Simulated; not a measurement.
Crystal: CuI.

```xyz
4
Lattice="4.3100 0.0000 0.0000 -2.1550 3.7326 0.0000 0.0000 0.0000 7.0900" Properties=species:S:1:pos:R:3 pbc="T T T"
I     2.1550    1.2442    6.2747
I     0.0000    2.4884    2.7296
Cu    2.1550    1.2442    3.5450
Cu    0.0000    2.4884    0.0000
```

Measurements of this composition are mostly on another form, of space group No. 216.

Base run:

| Quantity | Value |
| --- | --- |
| Program | unnamed code |
| Functional | PBE0 |
| Potentials or basis | built-in PAW |
| Cutoff | 420 eV (not typed: the program's choice for these potentials) |
| k mesh | 6 × 6 × 4 |
| Occupations | fermi-dirac, width 0.05 eV |
| Spin | no spin polarisation |

Its results: band gap on the k mesh 3.28 eV, direct; pressure -0.2 GPa; largest force 0.153 eV/Å.

Q: The run is repeated on the same cell with these changes: functional from PBE0 to HSE06. What comes out?

A: Band gap on the k mesh 2.62 eV, direct; pressure -0.1 GPa; largest force 0.154 eV/Å.

Caveats: spin-orbit coupling is left out, which moves the levels of the heavy elements; the PAW data sets come from PBE, with cores solved anew for the run's functional, which leaves a small shift of forces and pressure; the thresholds are loose for stress.

Wall times with 4 atoms in the input: HSE06 band structure, 2.2 min; PBE0 band structure, 2.2 min. They ran on one NVIDIA H100 GPU, with 2 threads of AMD EPYC 7R13 (Zen 3). This isn't a like-for-like benchmark. The hosts were shared, so the times are rough. The program was a development build.
